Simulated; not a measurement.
## Sc2C and its elements: a formation energy from the elements

Computed with the program's Python interface.

Script `formation_sc2c.py`:
```python
# -*- coding: utf-8 -*-
"""Is Sc2C bound against its elements, after relaxing cells and atoms."""

from collections import Counter
import warnings

import dft as az
import numpy as np

PHASES = {
    "Sc2C": (
        [[3.33284, 0.0, 0.0], [-1.66642, 2.88632, 0.0], [0.0, 0.0, 5.64987]],
        [
            ("Sc", [2 / 3, 1 / 3, 0.71756]),
            ("Sc", [1 / 3, 2 / 3, 0.28244]),
            ("C", [0.0, 0.0, 0.5]),
        ],
    ),
    "Sc": (
        [[3.309, 0.0, 0.0], [-1.6545, 2.86568, 0.0], [0.0, 0.0, 5.2733]],
        [
            ("Sc", [1 / 3, 2 / 3, 0.25]),
            ("Sc", [2 / 3, 1 / 3, 0.75]),
        ],
    ),
    "C": (
        [[1.22803, 0.709, 3.34701], [-1.22803, 0.709, 3.34701], [0.0, -1.41801, 3.34701]],
        [
            ("C", [0.836, 0.836, 0.836]),
            ("C", [0.164, 0.164, 0.164]),
        ],
    ),
}


def build(vectors, sites):
    crystal = az.Crystal(lattice=az.Lattice.of(vectors))
    for symbol, position in sites:
        crystal = crystal.atom(symbol, position)
    return crystal


def compute(name, crystal):
    calc = (
        crystal.calculation()
        .functional(az.Functional.PBESOL)
        .basis(47 * az.Ry)
        .eigensolver("davidson")
        .kpoints(spacing=0.26)
        .occupations("fermi_dirac", width=0.1)
        .stress()
    )
    calc = calc.relax(force_tolerance=0.03, max_steps=40, cell=True)
    return calc.run()


def counts(outcome):
    return Counter(site.symbol for site in outcome.lattice.sites)

def formation_energy(outcome, mu):
    n = counts(outcome)
    return (outcome.report["energy_sigma0_ev"] - sum(k * mu[element] for element, k in n.items())) / sum(n.values())


def volume_per_atom(outcome):
    return abs(np.linalg.det(outcome.lattice.cell_ang)) / len(outcome.lattice.sites)

warnings.simplefilter("ignore", az.DeckWarning)

phases = {name: build(*cell) for name, cell in PHASES.items()}

done = {name: compute(name, crystal) for name, crystal in phases.items()}

# energy of one atom in its reference phase
references = {"Sc": "Sc", "C": "C"}
mu = {element: done[name].report["energy_sigma0_ev"] / len(done[name].lattice.sites) for element, name in references.items()}

target = done["Sc2C"]
heat = formation_energy(target, mu)
for element, value in mu.items():
    print(f"mu({element}) = {value:.4f} eV from {references[element]}, {volume_per_atom(done[references[element]]):.2f} A^3/atom")
print(f"formation energy of Sc2C: {heat:.4f} eV/atom = {96.4853 * heat:.1f} kJ/mol of atoms")
```

```console
$ python formation_sc2c.py
mu(Sc) = -2111.3708 eV from Sc, 23.72 A^3/atom
mu(C) = -246.6932 eV from C, 9.40 A^3/atom
formation energy of Sc2C: -0.4610 eV/atom = -44.5 kJ/mol of atoms
```

The formation energy is -0.461 eV an atom (-44.5 kJ per mole of atoms), so Sc2C lies below the reference phases.

Reading the output:
- These settings explore the input space; cutoff and mesh may be short of convergence.
- No spin polarisation was allowed.
- For the metals among these phases the mesh is modest: differences between phases can be off by up to 40 meV an atom.
- The cells come from databases of deposited and of computed structures, and not all need be stable phases.
- The compound is the structure given, not necessarily its lowest; energies are at zero temperature, with no correction for gases. A semilocal functional's error on such energies is often 0.05 to 0.1 eV an atom, and 0.1 to 0.3 eV against gases such as O2 or F2.
- Hardware and time: 56 s on 1 thread of Arm Neoverse V1 (shared host), peak memory 0.46 GiB.

(A comment or docstring line of the script was reworded after the run, the code is as it ran; lines on the test bed's own set-up are left out of the output.)
